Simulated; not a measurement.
# YCl3: the band gap up the ladder of functionals

One table from this session's results is given with a row withheld; the runs are named, their logs left out.

Code: an electronic-structure code. PAW datasets, plane waves. Spin-unpolarised throughout; all numbers are computed.

**Starting point**

The cell was relaxed beforehand with r2SCAN+rVV10.

Space group C2/m (No. 12), monoclinic; a = 6.855 Å, b = 11.826 Å, c = 6.331 Å, β = 111.0° in the conventional setting, 29.95 Å³ an atom. Near Y stand 6 Cl at 2.64 Å; near Cl stand 2 Y at 2.64 Å.

The structure in full:

```
CELL_PARAMETERS angstrom
3.42738 -5.91296 0.00559
3.42738 5.91296 0.00559
-2.27637 0.00000 5.90807
ATOMIC_POSITIONS crystal
Y 0.83366 0.16634 0.00000
Y 0.16634 0.83366 0.00000
Cl 0.21998 0.21998 0.25271
Cl 0.78002 0.78002 0.74729
Cl 0.06282 0.41879 0.75497
Cl 0.58121 0.93718 0.24503
Cl 0.93718 0.58121 0.24503
Cl 0.41879 0.06282 0.75497
```

The first run:

File input.yaml:

```yaml
crystal:
  lattice:
    - [3.4273785692, -5.9129552492, 0.0055864047]
    - [3.4273785692, 5.9129552492, 0.0055864047]
    - [-2.2763668142, 0.0, 5.9080716623]
  atoms:
    - { symbol: "Y", position: [0.8336560137, 0.1663439863, 0.0] }
    - { symbol: "Y", position: [0.1663439863, 0.8336560137, 0.0] }
    - { symbol: Cl, position: [0.2199842939, 0.2199842939, 0.2527099997] }
    - { symbol: Cl, position: [0.7800157061, 0.7800157061, 0.7472900003] }
    - { symbol: Cl, position: [0.0628160284, 0.4187902103, 0.7549736801] }
    - { symbol: Cl, position: [0.5812097897, 0.9371839716, 0.2450263199] }
    - { symbol: Cl, position: [0.9371839716, 0.5812097897, 0.2450263199] }
    - { symbol: Cl, position: [0.4187902103, 0.0628160284, 0.7549736801] }
kpoints:
  mp_grid: { grid: [4, 4, 4] }
  band_path:
    path:
      - [[0.0, 0.0, 0.0], [-0.5, 0.5, 1.112802947484e-18], [-0.5, 0.5, 0.5], [1.191951668528e-19, 1.152169792817e-19, 0.5], [0.0, 0.0, 0.0]]
      - [[-0.5, 2.740971840859e-17, 0.5], [0.0, 0.0, 0.0], [-0.5, 1.586145165249e-17, 6.001371387406e-17]]
    npoints: 10
hamiltonian:
  xc: pbe
scf:
  occupations: { method: fermi_dirac, width: 0.02 }
  n_extra_bands: 6
output:
  forces: true
  stress: true
  eigenvalues: true
```

Run with:

```
> dft run input.yaml --threads 2 --pin off --max-ram 20275MiB --backend cpu --events-out ev --progress --plain --runs-dir out
```

Steps of the session up to this table: Band structure with PBE; r2SCAN; Single point with HSE06; Single point with PBE+SOC; Single point with PBE0.

One table of the session follows, with a row left open; its other results are not shown here.

| level | gap (eV) |
| --- | --- |
| PBE | 4.52 |
| r2SCAN | ? |
| HSE06 | 5.91 |
| PBE+SOC | 4.51 |
| PBE0 | 6.67 |

**Question.** Estimate the row for r2SCAN.

The run gave: gap (eV): 5.04. In the column «gap (eV)» it lies between PBE (4.52) and HSE06 (5.91).

PBE+SOC gives the least gap, 4.51 eV, and PBE0 the largest, 6.67 eV. Against HSE06, PBE is short by 1.39 eV, at 76 % of it, and r2SCAN 85 %. PBE0 lies 0.75 eV above HSE06, which differs from it by screening the long-range exchange.

To keep in mind: Warnings in the runs' records: stress scf threshold loose, stress exchange threshold loose.

Time and hardware: 5 timed runs behind this (inputs of 8 atoms) took 6.9 s to 2.5 min of wall time each (median 29 s), on 2 threads of AMD EPYC 7R13 (Zen 3), plus one NVIDIA H100 GPU for 3 of the runs. Of these: PBE band structure, 6.9 s on 2 threads; r2SCAN single point, 11 s on 2 threads; PBE0 single point, 79 s on one NVIDIA H100 GPU, with 2 threads; HSE06 single point, 2.5 min on one NVIDIA H100 GPU, with 2 threads. This isn't a like-for-like benchmark. The hosts were shared, so the times are rough. The program was a development build.
